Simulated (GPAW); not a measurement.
Crystal: CdO2.

```
Cd O
1.0
     3.47623    0.00000    0.00000
    -1.73811    3.01050    0.00000
     0.00000    0.00000    4.14808
Cd O
1 2
Direct
  0.00000 0.00000 0.00000
  0.33333 0.66667 0.24422
  0.66667 0.33333 0.75578
```

The cell comes from a database or a generator and needn't be the stable form of this composition.

- Program: GPAW 26.7.0
- Task: relaxation of cell and atoms
- Functional: PBEsol
- Potentials or basis: PAW data sets generated in the run's folder for this functional
- Cutoff: 800 eV
- Basis: pw
- k mesh: 7 × 7 × 5
- Occupations: fermi-dirac, width 0.05 eV
- Spin: no spin polarisation

At the start: pressure -11.2 GPa; volume 14.47 Å³/atom.

Q: Where does the relaxation end?

A: Over 12 steps the energy falls by 112.1 meV/atom and the volume is 11.60 Å³/atom (-19.9 %); space group P-3m1 (No. 164, to 0.05 Å).

The path:
```csv
step,energy change (eV),largest force (eV/Å),pressure (GPa),volume (Å³)
1,0.0000,0.3478,-11.15,43.41
2,-0.0443,0.2611,-10.04,42.79
3,-0.1707,0.4790,1.32,38.53
4,-0.1797,0.3267,-1.26,39.17
5,-0.1851,0.3024,-1.64,39.15
6,-0.2692,0.4335,-6.29,36.97
7,-0.2922,0.1679,-3.96,36.72
8,-0.3115,0.0656,0.29,35.22
9,-0.3132,0.0800,0.39,35.12
10,-0.3271,0.1301,0.89,34.60
11,-0.3343,0.0846,0.53,34.60
12,-0.3363,0.0149,0.06,34.79
```

Final structure:
```
Cd O
1.0
     3.34786    0.00000    0.00000
    -1.67393    2.89933    0.00000
     0.00000    0.00000    3.58386
Cd O
1 2
Direct
  0.00000 0.00000 0.00000
  0.33333 0.66667 0.28237
  0.66667 0.33333 0.71763
```

Caveat: the real-space grid changes only in steps as the cell moves; the volume moved by over 15 % at a fixed basis, so the end points are rough.

The PBEsol cell relaxation behind this (3 atoms in its input) took 5.6 min (wall time) on one thread of Arm Neoverse V1. The host was shared, so the time is rough.
